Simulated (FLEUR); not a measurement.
# K (Im-3m) in FLEUR: further runs, part 2 of 2

FLEUR MaX-R8.1 (later development tree). The steps go on from the part before.

## Step 3: Equation of state, Wu-Cohen GGA, 73.81 Å³/atom (volume scaled by 0.94)

File inp.xml:

```xml
<?xml version="1.0" encoding="UTF-8" standalone="no"?>
<fleurInput fleurInputVersion="0.39">
   <comment>
      K                                                                                                   
   </comment>
   <calculationSetup>
      <cutoffs Kmax="4.1" Gmax="12.7" GmaxXC="12.7" numbands="0"/>
      <scfLoop itmax="60" minDistance="0.00001" maxIterBroyd="15" imix="Anderson" alpha="0.05" precondParam="0.0" spinf="2.0" sdNocoIR="T"/>
      <coreElectrons ctail="T" frcor="F" kcrel="0" coretail_lmax="0"/>
      <xcFunctional name="wc" relativisticCorrections="F"/>
      <magnetism jspins="1"/>
      <soc l_soc="F" theta="0.0" phi="0.0" spav="F"/>
      <expertModes spex="0" secvar="F"/>
      <geometryOptimization l_f="F" forcealpha="1.0" forcemix="BFGS" epsdisp="0.00001" epsforce="0.00001"/>
      <ldaU l_linMix="F" mixParam="0.05" spinf="1.0"/>
   </calculationSetup>
   <cell>
      <bzIntegration valenceElectrons="9.0" mode="hist" fermiSmearingEnergy="0.00183747">
         <kPointListSelection listName="default-1"/>
         <!-- k-points included here -->
         <xi:include xmlns:xi="http://www.w3.org/2001/XInclude" href="kpts.xml"> </xi:include>
      </bzIntegration>
      <!-- symmetry operations included here -->
      <xi:include xmlns:xi="http://www.w3.org/2001/XInclude" href="sym.xml"> </xi:include>
      <bulkLattice scale="0.9795861087">
         <bravaisMatrix>
            <row-1>   -5.0976468016452152     5.0976468016452152     5.0976468016452152</row-1>
            <row-2>    5.0976468016452152    -5.0976468016452152     5.0976468016452152</row-2>
            <row-3>    5.0976468016452152     5.0976468016452152    -5.0976468016452152</row-3>
         </bravaisMatrix>
      </bulkLattice>
   </cell>
   <atomSpecies>
      <species name="Potassium (K)" element="K" atomicNumber="19">
         <mtSphere radius="2.66" gridPoints="879" logIncrement="0.014"/>
         <atomicCutoffs lmax="11" lnonsphr="8"/>
         <electronConfig flipSpins="F">
            <coreConfig>(1s1/2) (2s1/2) (2p1/2) (2p3/2)</coreConfig>
            <valenceConfig>(3s1/2) (3p1/2) (3p3/2) (4s1/2)</valenceConfig>
            <stateOccupation state="(4s1/2)" spinUp="0.500000" spinDown="0.500000"/>
         </electronConfig>
         <energyParameters s="4" p="3" d="3" f="4"/>
         <lo type="SCLO" l="0" n="3" eDeriv="0"/>
         <lo type="HELO" l="1" n="4" eDeriv="0"/>
         <lo type="HELO" l="1" n="4" eDeriv="1"/>
         <lo type="SCLO" l="2" n="3" eDeriv="2"/>
         <lo type="SCLO" l="3" n="4" eDeriv="2"/>
      </species>
   </atomSpecies>
   <atomGroups>
      <atomGroup species="Potassium (K)">
         <relPos label="                   1">.0000000000 .0000000000 .0000000000</relPos>
         <force calculate="T" relaxXYZ="TTT"/>
      </atomGroup>
   </atomGroups>
   <output dos="F" band="F" slice="F">
      <checks vchk="F" cdinf="F"/>
      <bandDOS minEnergy="-.5*Htr" maxEnergy="0.5*Htr" sigma="0.015" storeEVData="T"/>
      <vacuumDOS vacdos="F" integ="F" star="F" nstars="0" locx1="0.0" locy1="0.0" locx2="0.0" locy2="0.0" nstm="0" tworkf="0.0"/>
      <unfoldingBand unfoldBand="F" supercellX="1" supercellY="1" supercellZ="1"/>
      <plotting iplot="0" polar="F">
         <plot TwoD="T" vec1="  1.0  0.0  0.0" vec2="  0.0  1.0  0.0" vec3="  0.0  0.0  1.0" zero="  0.0  0.0  0.0" file="plot"/>
      </plotting>
      <chargeDensitySlicing numkpt="0" minEigenval="0.0" maxEigenval="0.0" nnne="0" pallst="F"/>
      <specialOutput eonly="F"/>
      <moessbauerParams electricFieldGradient="T" isomerShift="T" coreHyperfine="T" valenceHyperfine="T"/>
      <magneticCircularDichroism mcd="F" energyLo="-10.0" energyUp="0.0"/>
   </output>
  <!-- We include the file relax.xml here to enable relaxations (see documentation) -->
  <xi:include xmlns:xi="http://www.w3.org/2001/XInclude" href="relax.xml"> <xi:fallback/> </xi:include>
</fleurInput>
```

Potentials or basis: all-electron, FLAPW.

The run is started by

```sh
$ inpgen -f crystal.txt -profile fastHighL
$ # inp.xml edited to the form shown
$ fleur_MPI
```

The program printed:

```text
Welcome to FLEUR        (www.flapw.de)
      MaX-Release 8.1          (www.max-centre.eu)

 ========== k-point set info ==========
 Selected k-point list: default-1
 k-point list type: mesh
 7 x 7 x 7
 Number of k points: 20

 ------------Calculation Setup---------------------------
 Number of MPI-tasks      :            1
 Number of PE/node        :            1
 Number of OMP-threads    :            1
 Most efficient MPI parallelization for:
           1           2           4           5          10          20
 Additional eigenvalue parallelization possible
 Number of basis functions:          638
 Approximate size of matrices (H+S) per k-point:         0.006 GB
 --------------------------------------------------------
 Iteration:     1   Distance:       0.71788031 me/bohr^3
 Iteration:     2   Distance:       0.67694499 me/bohr^3
 Iteration:     3   Distance:       0.22982375 me/bohr^3
 Iteration:     4   Distance:       0.03158695 me/bohr^3
 Iteration:     5   Distance:       0.02660882 me/bohr^3
 Iteration:     6   Distance:       0.00250703 me/bohr^3
 Iteration:     7   Distance:       0.00215993 me/bohr^3
 Iteration:     8   Distance:       0.00023952 me/bohr^3
 Iteration:     9   Distance:       0.00026671 me/bohr^3
 Iteration:    10   Distance:       0.00001404 me/bohr^3
 Iteration:    11   Distance:       0.00000068 me/bohr^3

 ********************************************************************
 Run finished successfully
 Stop message:
   all done
 ********************************************************************
```

out.xml (last iteration):

```text
<iteration numberForCurrentRun="   11" overallNumber="   11">
         <energyParameters units="Htr">
            <atomicEP atomType="1" spin="1" branch="4s" branchLowest="-1.09" branchHighest="1.94" value="0.0924402560"/>
            <atomicEP atomType="1" spin="1" branch="3p" branchLowest="-10.14" branchHighest="-0.43" value="-0.5345383359"/>
            <atomicEP atomType="1" spin="1" branch="3d" branchLowest="-9.99" branchHighest="0.57" value="0.2036803385"/>
            <atomicEP atomType="1" spin="1" branch="4f" branchLowest="-9.99" branchHighest="2.36" value="0.4413701950"/>
            <loAtomicEP atomType="1" spin="1" branch="3s" branchLowest="-12.82" branchHighest="-1.09" value="-1.1416446851"/>
            <heloAtomicEP atomType="1" spin="1" branch="4p" branchLowest="1.50" branchHighest="1.50" value="1.5015571403"/>
            <heloAtomicEP atomType="1" spin="1" branch="4p" branchLowest="1.50" branchHighest="1.50" value="1.5015571403"/>
            <loAtomicEP atomType="1" spin="1" branch="3d" branchLowest="-9.99" branchHighest="0.57" value="0.2036094895"/>
            <loAtomicEP atomType="1" spin="1" branch="4f" branchLowest="-9.99" branchHighest="2.36" value="0.4413726500"/>
         </energyParameters>
         <eigenvalues>
            <eigenvaluesAt spin="1" ikpt="1" k_x="0.00000000" k_y="0.00000000" k_z="0.00000000">
                      -1.1412946206       -0.5352072059       -0.5352072059       -0.5352072059       -0.0421954317
                       0.1944586896        0.1944586896        0.1944586896
            </eigenvaluesAt>
            <eigenvaluesAt spin="1" ikpt="2" k_x="0.00000000" k_y="0.00000000" k_z="0.14285714">
                      -1.1412665074       -0.5356742823       -0.5353633737       -0.5352063221       -0.0329782069
                       0.1777949132        0.1836610369        0.2017116053
            </eigenvaluesAt>
            <eigenvaluesAt spin="1" ikpt="3" k_x="0.00000000" k_y="0.00000000" k_z="0.28571429">
[... 20 lines left out ...]
            <state n="2" l="0" j="0.5" energy="-12.8174516057" weight="1.0000000000"/>
            <state n="2" l="1" j="0.5" energy="-10.2080181351" weight="1.0000000000"/>
            <state n="2" l="1" j="1.5" energy="-10.1016960949" weight="2.0000000000"/>
         </coreStates>
         <allElectronCharges>
            <spinDependentCharge spin="1" total="19.0000000" interstitial="1.1927464" mtSpheres="17.8072536"/>
            <totalCharge value="18.9999999986"/>
         </allElectronCharges>
         <moessbauerParams unitsHFF="kG" unitsIS="e/bohr^3" unitsEFG="Htr/bohr^2">
            <coreIsomerShift atomType="1" isTotal="5149.22282">
               <shell n="1" l="0" isomerShift="4754.95345"/>
               <shell n="2" l="0" isomerShift="393.23317"/>
               <shell n="2" l="1" isomerShift="1.03620"/>
            </coreIsomerShift>
            <isomerShift atomType="1" nucleusRadius="0.0000802" averageDensity="5197.36441"/>
            <electricFieldGradient atomType="1" VXX="0.00000" VYY="0.00000" VZZ="0.00000" asymParam="0.00000">
            </electricFieldGradient>
         </moessbauerParams>
         <totalEnergy                                    value="     -601.8157455531" units="Htr">
            <sumOfEigenvalues                            value="     -350.3682327033">
               <coreElectrons value="-344.8753652546"/>
               <valenceElectrons value="-5.4928674487"/>
            </sumOfEigenvalues>
            <densityCoulombPotentialIntegral value="-913.2261492953"/>
            <densityEffectivePotentialIntegral value="-956.3147464408"/>
            <chargeDenXCDenIntegral value="-33.0894478313"/>
            <FockExchangeEnergyValence value="0.0000000000"/>
            <FockExchangeEnergyCore value="0.0000000000"/>
            <atomTypeDependentContributions atomType="1">
               <electronNucleiInteractionDifferentMTs value="713.9210053449"/>
               <MadelungTerm value="-4.1387314667"/>
            </atomTypeDependentContributions>
            <tkbTimesEntropy value="0.0002563530"/>
            <freeEnergy value="-601.8160019061"/>
            <extrapolationTo0K value="-601.8158737296"/>
         </totalEnergy>
         <densityConvergence units="me/bohr^3">
            <chargeDensity spin="1" distance="0.0000006759"/>
         </densityConvergence>
      </iteration>
```

Wall time 22 s (1 thread of Arm Neoverse V2, shared host); peak memory 0.08 GiB.

What came out:

```
Free energy                                           : -16376.2477 eV
Band gap on the k mesh                                : none (metal or under the smearing width)
Valence electrons inside the program's atomic spheres : K 7.81 (radii K 2.66 bohr)
```

## Step 4: Equation of state, Wu-Cohen GGA, 75.38 Å³/atom (volume scaled by 0.96)

Changes to inp.xml since step 3:

```diff
@@ -24,3 +24,3 @@
       <xi:include xmlns:xi="http://www.w3.org/2001/XInclude" href="sym.xml"> </xi:include>
-      <bulkLattice scale="0.9795861087">
+      <bulkLattice scale="0.9864848297">
          <bravaisMatrix>
```

The run is started by

```sh
$ inpgen -f crystal.txt -profile fastHighL
$ # inp.xml edited to the form shown
$ fleur_MPI
```

It took 22 s on 1 thread of Arm Neoverse V2, shared host; peak memory 0.08 GiB.

Results (log left out):

* Free energy: -16376.2468 eV
* Band gap on the k mesh: none (metal or under the smearing width)
* Valence electrons inside the program's atomic spheres: K 7.81 (radii K 2.66 bohr)

## Step 5: Equation of state, Wu-Cohen GGA, 78.52 Å³/atom

Changes to inp.xml since step 4:

```diff
@@ -24,3 +24,3 @@
       <xi:include xmlns:xi="http://www.w3.org/2001/XInclude" href="sym.xml"> </xi:include>
-      <bulkLattice scale="0.9864848297">
+      <bulkLattice scale="1.0000000000">
          <bravaisMatrix>
```

The run is started by

```sh
$ inpgen -f crystal.txt -profile fastHighL
$ # inp.xml edited to the form shown
$ fleur_MPI
```

It took 27 s on 1 thread of Arm Neoverse V2, shared host; peak memory 0.08 GiB.

Results (log left out):

```yaml
Free_energy: -16376.2431 eV
Band_gap_on_the_k_mesh: none (metal or under the smearing width)
Valence_electrons_inside_the_program's_atomic_spheres: K 7.80 (radii K 2.66 bohr)
```

## Step 6: Equation of state, Wu-Cohen GGA, 81.66 Å³/atom (volume scaled by 1.04)

Changes to inp.xml since step 5:

```diff
@@ -24,3 +24,3 @@
       <xi:include xmlns:xi="http://www.w3.org/2001/XInclude" href="sym.xml"> </xi:include>
-      <bulkLattice scale="1.0000000000">
+      <bulkLattice scale="1.0131594038">
          <bravaisMatrix>
```

Potentials or basis: all-electron, FLAPW.

The run is started by

```sh
$ inpgen -f crystal.txt -profile fastHighL
$ # inp.xml edited to the form shown
$ fleur_MPI
```

Run time: 28 s. Hardware: 1 thread of Arm Neoverse V2, shared host; peak memory 0.08 GiB.

It converged, with:

```yaml
Free_energy: -16376.2375 eV
Band_gap_on_the_k_mesh: none (metal or under the smearing width)
Valence_electrons_inside_the_program's_atomic_spheres: K 7.80 (radii K 2.66 bohr)
```

## Step 7: Equation of state, Wu-Cohen GGA, 83.23 Å³/atom (volume scaled by 1.06)

Changes to inp.xml since step 6:

```diff
@@ -24,3 +24,3 @@
       <xi:include xmlns:xi="http://www.w3.org/2001/XInclude" href="sym.xml"> </xi:include>
-      <bulkLattice scale="1.0131594038">
+      <bulkLattice scale="1.0196128224">
          <bravaisMatrix>
```

The run is started by

```sh
$ inpgen -f crystal.txt -profile fastHighL
$ # inp.xml edited to the form shown
$ fleur_MPI
```

Wall time 29 s (1 thread of Arm Neoverse V2, shared host); peak memory 0.08 GiB.

It converged, with:

- Free energy: -16376.2341 eV
- Band gap on the k mesh: none (metal or under the smearing width)
- Valence electrons inside the program's atomic spheres: K 7.80 (radii K 2.66 bohr)

## Step 8: Equation of state, Wu-Cohen GGA

No new run: the results of the series are fitted here.

What came out:

```
Equilibrium volume : 72.48 Å³/atom (rough: see the caveat)
Bulk modulus       : 3.5 GPa (rough)
```

Energy against volume, from the lowest point:
```tsv
volume (Å³/atom)	energy (meV/atom)
73.807	0.00
75.378	0.92
78.519	4.54
81.659	10.16
83.230	13.60
```

Caveat: the minimum lies near or beyond the end of the volumes run.
